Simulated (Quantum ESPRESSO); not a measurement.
Runs of Quantum ESPRESSO 7.5 on LaN. Symmetry: P4/nmm, No. 129, tetragonal system. Conventional cell: a = 4.458 Å, b = 4.458 Å, c = 3.756 Å, α = 90.00°, β = 90.00°, γ = 90.00°. La (site symmetry 4mm) has 4 N at 2.44 Å as nearest neighbours. N (site symmetry -4m2) is surrounded by 4 La at 2.44 Å. The cell comes from a database or a generator and needn't be the stable form of this composition.

| task | level | potentials or basis | cell | k mesh | k mesh for the Wannier functions | form of the LDA correlation | gap on the mesh (eV) | pressure (GPa) | V0 of scaled cells (Å³/atom) | B0 (GPa) | largest force (eV/Å) |
| --- | --- | --- | --- | --- | --- | --- | --- | --- | --- | --- | --- |
| Wannier functions | PBEsol | GBRV 1.5 PBEsol | as given | 5 × 5 × 5 | 4 × 4 × 4 | - | (b) | -3.8 | - | - | 0.14 |
| phonons | LDA | GBRV 1.5 LDA | relaxed | 4 × 4 × 6, shifted | - | PZ81 | - | 0.0 | - | - | - |
| band structure | PBEsol | GBRV 1.5 PBEsol | as given | 6 × 6 × 7 | - | - | (a) | -3.8 | - | - | 0.13 |
| equation of state | LDA | GBRV 1.5 LDA | as given | 6 × 6 × 7 | - | PZ81 | - | - | 17.66 | 125 | - |
| equation of state | PBEsol | GBRV 1.5 PBEsol | as given | 6 × 6 × 7 | - | - | - | - | 18.03 | 118 | - |

Alike in all rows: no spin polarisation; cutoff (eV) 612; smearing fermi-dirac 0.05 eV.

**Question.** Estimate the missing entries.

**Answer.** (a) 1.60; (b) 1.58.

Caveats: spin-orbit coupling is left out, which moves the levels of the heavy elements (some runs); the cell was scaled at fixed shape and fractional positions, which overstates the stiffness of a crystal with free parameters, most of all of layers and chains (some runs); the Wannier minimisation didn't converge (some runs); some levels on the path didn't converge (some runs).

A k mesh can miss the band edges, and the runs leave out spin-orbit coupling on La.

Not every run made on this cell is shown here.

Timing: 5 timed runs behind this took 2 to 15 min of wall time each (median 8.5 min), on 1 to 2 threads or MPI ranks of various AMD EPYC and Arm Neoverse processors. Among them: PBEsol band structure (4 atoms), 2 min on 2 MPI ranks; PBEsol equation of state (4 atoms), 8.5 min on 2 MPI ranks; LDA equation of state (4 atoms), 8.7 min on 2 MPI ranks; LDA phonon run, 15 min on one thread. The times give a sense of scale, and aren't a controlled comparison. The hosts were shared with other jobs.
